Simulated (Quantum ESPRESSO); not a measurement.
Wanted: the native input for a Quantum ESPRESSO 7.5 run.

```
Task                : single point
Functional          : PBEsol
Potentials or basis : GBRV 1.5 PBEsol
Cutoff              : 612 eV
Density cutoff      : 4898 eV
k mesh              : 7 × 7 × 7
Occupations         : fermi-dirac, width 0.05 eV
Spin                : no spin polarisation
Hubbard terms       : Hf d U = 3 eV
Hubbard projectors  : ortho-atomic
Mixing beta         : 0.3
Most SCF iterations : 120
SCF threshold       : 1e-09 Ry
```

HfPbO3:

```xyz
5
Lattice="4.1555 0.0000 0.0000 0.0000 4.1555 0.0000 0.0000 0.0000 4.1555" Properties=species:S:1:pos:R:3 pbc="T T T"
Pb    0.0000    0.0000    0.0000
Hf    2.0777    2.0777    2.0777
O     2.0777    2.0777    0.0000
O     2.0777    0.0000    2.0777
O     0.0000    2.0777    2.0777
```

The cell comes from a database or a generator and needn't be the stable form of this composition.

These files were run (other wordings do the same):

pw.in

```
&CONTROL
  calculation = 'scf'
  prefix = 'pwscf'
  outdir = './tmp'
  pseudo_dir = './pseudo'
  tprnfor = .true.
  tstress = .true.
  disk_io = 'nowf'
/
&SYSTEM
  ibrav = 0
  nat = 5
  ntyp = 3
  ecutwfc = 45
  ecutrho = 360
  nbnd = 34
  occupations = 'smearing'
  smearing = 'fd'
  degauss = 0.00367493
/
&ELECTRONS
  conv_thr = 1d-09
  electron_maxstep = 120
  mixing_beta = 0.3
/
ATOMIC_SPECIES
Pb   207.2000 pb_pbesol_v1.uspp.F.UPF
Hf   178.4900 hf_pbesol_v1.uspp.F.UPF
O     15.9990 o_pbesol_v1.2.uspp.F.UPF
CELL_PARAMETERS bohr
   7.8527210061    0.0000000000    0.0000000000
   0.0000000000    7.8527210061    0.0000000000
   0.0000000000    0.0000000000    7.8527210061
ATOMIC_POSITIONS bohr
Pb     0.0000000000    0.0000000000    0.0000000000
Hf     3.9263605030    3.9263605030    3.9263605030
O      3.9263605030    3.9263605030    0.0000000000
O      3.9263605030    0.0000000000    3.9263605030
O      0.0000000000    3.9263605030    3.9263605030
K_POINTS automatic
7 7 7 0 0 0
HUBBARD {ortho-atomic}
U Hf-5d 3.0
```

Potentials or basis: GBRV 1.5 PBEsol.

Run with:

```sh
$ OMP_NUM_THREADS=1 mpirun -n 2 pw.x -nk 2 -in pw.in > pw.out
```

Results of the run:

```json
{"Pressure": "-3.3 GPa", "Band gap on the k mesh": "2.57 eV, indirect (least direct gap 2.73 eV)"}
```

Caveat: spin-orbit coupling is left out, which as a rule narrows the gap of such compounds by several tenths of an eV; an odd mesh through Γ misses points on the zone boundary, where band edges often lie.

It took 37 s on 2 MPI ranks on AMD EPYC 7R43 64-Core Processor (Zen 3) (shared host), peak memory 0.56 GiB a rank.
